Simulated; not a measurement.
**LaRhSi₃**

**What was measured.** “Specific heat and \muSR study on the noncentrosymmetric superconductor LaRhSi3”, 2011, arxiv:1108.0193 reports, for a powder of LaRhSi3 at 300 K: lattice constant a 4.2694 ± 0.0003 Å; lattice constant c 9.8357 ± 0.001 Å.

Computed with an electronic-structure code (plane waves, PAW, 420 eV cutoff): PBE, scalar-relativistic, no spin polarisation, Γ-centred 10×10×10 mesh, 0.05 eV Gaussian smearing. The datasets are the program's generated set soft_2.

```cif
data_structure
_symmetry_space_group_name_H-M 'I4mm'
_symmetry_Int_Tables_number 107
_cell_length_a 4.2860
_cell_length_b 4.2860
_cell_length_c 9.8765
_cell_angle_alpha 90.000
_cell_angle_beta 90.000
_cell_angle_gamma 90.000
_cell_volume 181.43
loop_
_atom_site_label
_atom_site_type_symbol
_atom_site_symmetry_multiplicity
_atom_site_Wyckoff_symbol
_atom_site_fract_x
_atom_site_fract_y
_atom_site_fract_z
_atom_site_occupancy
La1 La 2 a 0.50000 0.50000 0.49998 1
Rh1 Rh 2 a 0.50000 0.50000 0.15425 1
Si1 Si 2 a 0.00000 0.00000 0.41119 1
Si2 Si 4 b 0.50000 0.00000 0.26229 1
```

The chain of runs began from a structure of the Materials Project database, expanded in volume; all values here are this work's own. Such entries can be computed or ordered models and not known phases.

The cell above was scaled in volume, and shape and atoms were relaxed at each volume within its symmetry. Energies are counted from the cell above.

Cell and atoms are those of this level's equilibrium.

| V (Å³/atom) | ΔE (meV/atom) | P (GPa) |
| --- | --- | --- |
| 17.14 | 21.9 | 7.4 |
| 17.42 | 11.2 | 5.2 |
| 17.78 | 2.7 | 2.4 |
| 18.14 | 0.0 | 0.0 |
| 18.51 | 2.5 | -2.2 |
| 18.87 | 9.7 | -4.1 |
| 19.41 | 28.1 | -6.7 |
| 19.96 | 54.6 | -8.8 |

Q: What do the points give for the equilibrium volume, the bulk modulus and its pressure derivative (third-order Birch–Murnaghan)?

A: V0 = 18.14 Å³/atom, B0 = 115 GPa, B0′ = 4.6.

B0·V0 = 115.1 GPa × 18.14 Å³ = 13.04 eV/atom sets the scale: near the minimum ΔE ≈ ½ B0 V0 x², with x = V/V0 − 1, and a pressure of 1.2 GPa squeezes the volume by about 1 %. At the ends of the curve: x = −5.5 % predicts 19.7 meV/atom and the run gives 21.9; x = +10.0 % predicts 65.3 meV/atom and the run gives 54.6. The lopsidedness is anharmonic: atoms resist being pushed together more than being pulled apart.

**Against experiment.** A measured lattice constant a of LaRhSi3 is 4.2694 Å (300 K; powder; “Specific heat and \muSR study on the noncentrosymmetric superconductor LaRhSi3”, 2011, arxiv:1108.0193); the calculated 4.286 Å misses it by +0.4 %. Against the measured lattice constant c of LaRhSi3, 9.8357 Å (300 K; powder; “Specific heat and \muSR study on the noncentrosymmetric superconductor LaRhSi3”, 2011, arxiv:1108.0193), the calculated 9.876 Å is off by +0.4 %. The calculation is for a static lattice, without zero-point motion or thermal expansion.

Spin–orbit coupling, which matters for such heavy elements, is left out. The run is a metal.

Wall times with 5 atoms in the input, where recorded: PBE fixed-volume relaxation (7 runs), 32 to 41 s each; PBE single point, 50 s. They ran on 4 threads of Arm Neoverse V2. Launch command: `dft run input.yaml --threads 4 --pin off --max-ram 7168MiB --backend cpu --events-out ev --progress --plain --runs-dir out`. The times give a sense of scale, and aren't a controlled comparison. The hosts were shared, and the program was a development build.
